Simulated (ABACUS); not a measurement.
Write an ASE script for ABACUS 3.10.1 that does the following.

| Property | Result |
| --- | --- |
| Task | relaxation of cell and atoms |
| Functional | PBE |
| Potentials or basis | PseudoDojo NC SR 0.4.1 PBE standard |
| Cutoff | 1211 eV |
| Density cutoff | 4844 eV |
| Basis | plane waves |
| k mesh | 6 × 6 × 6 |
| Occupations | fermi-dirac, width 0.05 eV |
| Spin | no spin polarisation |
| Target pressure | 5 GPa |
| Radial cutoff of the potentials (pseudo_rcut) | 7 bohr |
| Max steps of the relaxation | 60 |
| Force threshold | 0.005 eV/Å |
| Optimiser | cg |
| Stress threshold | 0.2 kbar |
| SCF threshold on the density | 1e-08 |
| Max SCF steps | 100 |
| Eigensolver | dav |
| Mixing | broyden |
| Mixing share | 0.7 |
| Symmetry key | 1 |

The structure of InRh lies in InRh.cif:

```cif
data_InRh
_cell_length_a 3.19600000
_cell_length_b 3.19600000
_cell_length_c 3.19600000
_cell_angle_alpha 90.00000000
_cell_angle_beta 90.00000000
_cell_angle_gamma 90.00000000
_space_group_name_H-M_alt 'Pm-3m'
_space_group_name_Hall '-P 4 2 3'
_space_group_IT_number 221
loop_
_space_group_symop_operation_xyz
'x,y,z'
'-x,-y,-z'
'-y,x,z'
'y,-x,-z'
'-x,-y,z'
'x,y,-z'
'y,-x,z'
'-y,x,-z'
'x,-y,-z'
'-x,y,z'
'-y,-x,-z'
'y,x,z'
'-x,y,-z'
'x,-y,z'
'y,x,-z'
'-y,-x,z'
'z,x,y'
'-z,-x,-y'
'z,-y,x'
'-z,y,-x'
'z,-x,-y'
'-z,x,y'
'z,y,-x'
'-z,-y,x'
'-z,x,-y'
'z,-x,y'
'-z,-y,-x'
'z,y,x'
'-z,-x,y'
'z,x,-y'
'-z,y,x'
'z,-y,-x'
'y,z,x'
'-y,-z,-x'
'x,z,-y'
'-x,-z,y'
'-y,z,-x'
'y,-z,x'
'-x,z,y'
'x,-z,-y'
'-y,-z,x'
'y,z,-x'
'-x,-z,-y'
'x,z,y'
'y,-z,-x'
'-y,z,x'
'x,-z,y'
'-x,z,-y'
loop_
_atom_site_label
_atom_site_type_symbol
_atom_site_symmetry_multiplicity
_atom_site_Wyckoff_symbol
_atom_site_fract_x
_atom_site_fract_y
_atom_site_fract_z
_atom_site_occupancy
In1 In 1 b 0.5000000000 0.5000000000 0.5000000000 1
Rh1 Rh 1 a 0.0000000000 0.0000000000 0.0000000000 1
```

These files were run (other wordings do the same):

run_abacus.py

```python
"""ABACUS run from a structure file: ASE reads it, the script writes STRU, KPT and INPUT."""
import re
import subprocess
import spglib
from ase import Atoms
from ase.io import read
from ase.units import Bohr

atoms = read("InRh.cif")
cell, frac, numbers = spglib.standardize_cell((atoms.cell[:], atoms.get_scaled_positions(), atoms.numbers), to_primitive=True, symprec=1e-4)
atoms = Atoms(numbers=numbers, cell=cell, scaled_positions=frac, pbc=True)  # the primitive cell
atoms = atoms[(-atoms.numbers).argsort(kind="stable")]  # ABACUS lists atoms element by element
pseudo = {'In': 'In.upf', 'Rh': 'Rh.upf'}
orbital = {}
magmoms = None
kmesh = [6, 6, 6]
params = {
    'suffix': 'InRh',
    'calculation': 'cell-relax',
    'basis_type': 'pw',
    'pseudo_dir': './',
    'symmetry': 1,
    'dft_functional': 'pbe',
    'ecutwfc': 89,
    'pseudo_rcut': 7,
    'nspin': 1,
    'nbands': 19,
    'ks_solver': 'dav',
    'smearing_method': 'fd',
    'smearing_sigma': 0.00367493,
    'scf_thr': 1e-08,
    'scf_nmax': 100,
    'mixing_type': 'broyden',
    'mixing_beta': 0.7,
    'cal_force': 1,
    'cal_stress': 1,
    'relax_nmax': 60,
    'force_thr_ev': 0.005,
    'relax_method': 'cg',
    'out_stru': 1,
    'stress_thr': 0.2,
    'press1': 50,
    'press2': 50,
    'press3': 50,
    'kpar': 4,
}

symbols = atoms.get_chemical_symbols()
elements = list(dict.fromkeys(symbols))
lines = ["ATOMIC_SPECIES"] + [f"{e} {atoms.get_masses()[symbols.index(e)]:.4f} {pseudo[e]}" for e in elements]
if orbital:
    lines += ["", "NUMERICAL_ORBITAL"] + [orbital[e] for e in elements]
lines += ["", "LATTICE_CONSTANT", f"{1 / Bohr:.10f}", "", "LATTICE_VECTORS"]
lines += [" ".join(f"{x:.10f}" for x in v) for v in atoms.cell]
lines += ["", "ATOMIC_POSITIONS", "Direct"]
for e in elements:
    lines += ["", e, "0.0", str(symbols.count(e))]
    for i, p in enumerate(atoms.get_scaled_positions(wrap=False)):
        if symbols[i] == e:
            mag = "" if magmoms is None else " mag " + " ".join(str(x) for x in (magmoms[i] if isinstance(magmoms[i], list) else [magmoms[i]]))
            lines.append(" ".join(f"{x:.10f}" for x in p) + " 1 1 1" + mag)
open("STRU", "w").write("\n".join(lines) + "\n")
open("KPT", "w").write("K_POINTS\n0\nGamma\n%d %d %d 0 0 0\n" % tuple(kmesh))
open("INPUT", "w").write("INPUT_PARAMETERS\n" + "".join(f"{k:<20s}{v}\n" for k, v in params.items()))

done = subprocess.run(['mpirun', '-np', '4', 'abacus'])
if done.returncode:
    raise SystemExit(done.returncode)
log = open("OUT.InRh/running_cell-relax.log").read()
print("final energy (eV):", re.findall(r"FINAL_ETOT_IS (\S+)", log))
```

Potentials or basis: PseudoDojo NC SR 0.4.1 PBE standard, plane waves.

Launch:

```sh
$ OMP_NUM_THREADS=1 python run_abacus.py > log
```

It gave:

The relaxed volume is 16.47 Å³/atom and the relaxed cell is a = 3.206 Å, b = 3.206 Å, c = 3.206 Å, α = 90.00°, β = 90.00°, γ = 90.00°. The space group after relaxing (to 0.05 Å) is Pm-3m (No. 221), the energy change on relaxing (the enthalpy is what falls) is -5.3 meV/atom and the ionic steps are 5. The pressure after relaxing is 5.0 GPa and the band gap on the k mesh is none (metal or under the smearing width).

It took 13 s on 4 MPI ranks on Intel(R) Xeon(R) 6975P-C (Granite Rapids), on a shared host, peak memory 0.36 GiB a rank.
